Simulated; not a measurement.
The system is AlCo.

```xyz
2
Lattice="2.8194 0.0000 0.0000 0.0000 2.8194 0.0000 0.0000 0.0000 2.8194" Properties=species:S:1:pos:R:3 pbc="T T T"
Co    1.4097    1.4097    1.4097
Al    0.0000    0.0000    0.0000
```

The cell is a database's computed one.

Base run:

| Property | Result |
| --- | --- |
| Program | unnamed code |
| Functional | PBEsol |
| Potentials or basis | built-in PAW |
| Cutoff | 420 eV (not typed: the program's choice for these potentials) |
| k mesh | 8 × 8 × 8 |
| Occupations | fermi-dirac, width 0.05 eV |
| Spin | collinear spin, ferromagnetic start |
| Starting moments | [2.0, 0.0] μB |
| Fixed moment | 2 μB |

Its results: pressure 19.4 GPa; site moments Co +1.71; Al +0.08 μB.

Problem. After a change of settings the same cell gave: pressure 29.3 GPa; site moments Co +2.04; Al +0.13 μB. Which change was it?
A. fixed moment from 2 μB to 3 μB; moments at the start from [2.0, 0.0] to [3.0, 0.0]
B. fixed moment from 2 μB to 0.5 μB; moments at the start from [2.0, 0.0] to [0.5, 0.0]
C. fixed moment from 2 μB to 1 μB; moments at the start from [2.0, 0.0] to [1.0, 0.0]
D. fixed moment from 2 μB to 2.5 μB; moments at the start from [2.0, 0.0] to [2.5, 0.0]

Solution. D.

Caveats: the total moment is fixed, so each spin has its own Fermi level; the PAW data sets come from PBE, with cores solved anew for the run's functional, which leaves a small shift of forces and pressure; the thresholds are loose for stress; the pressure on the cell as given is tens of GPa (some runs).

Run times: 7 timed runs behind this (PBEsol single point; inputs of 2 atoms) took 0.87 to 1.5 s of wall time each (median 1.3 s), on 2 threads of AMD EPYC 7R13 (Zen 3). Launch command: `dft run input.yaml --threads 2 --pin off --max-ram 5632MiB --backend cpu --events-out ev --progress --plain --runs-dir out`. The hosts were shared, so the times are rough. The program was a development build.
